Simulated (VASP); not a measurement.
TePt, 4 atoms in the cell. The structure is trigonal, space group R-3m (No. 166). The conventional cell has a = 3.974 Å, b = 3.974 Å, c = 20.768 Å, α = 90.00°, β = 90.00°, γ = 120.00°. Te (site symmetry 3m) has 3 Pt at 2.60 Å as nearest neighbours. Pt (site symmetry 3m) is surrounded by 3 Te at 2.60 Å and 3 Pt at 2.74 Å. The cell is a database's computed one.

| Item | Value |
| --- | --- |
| Program | VASP 6.6.1 |
| Task | single point |
| Functional | PBE |
| Potentials or basis | VASP PAW PBE potentials, release 64 (Te, Pt) |
| Cutoff | 520 eV |
| k mesh | 6 × 6 × 6 |
| Occupations | gaussian, width 0.1 eV |
| Spin | no spin polarisation |
| Dipole correction | no |
| Further INCAR settings | ALGO = Fast; EDIFF = 1e-06; NBANDS = 24 |

Potentials or basis: VASP PAW PBE potentials, release 64 (Te, Pt).

Run with:

```bash
$ cat potpaw_PBE.64/Te/POTCAR potpaw_PBE.64/Pt/POTCAR > POTCAR
$ mpirun -np 1 vasp_std > vasp.out
```

Hardware: 1 thread of Intel(R) Xeon(R) 6975P-C (Granite Rapids), on a shared host.

Estimate the wall time of this run.

Run time: 2.3 min on 1 thread of Intel(R) Xeon(R) 6975P-C (Granite Rapids), with other jobs on the host, peak memory 0.38 GiB. Counts: scf iterations 15, k points 32.
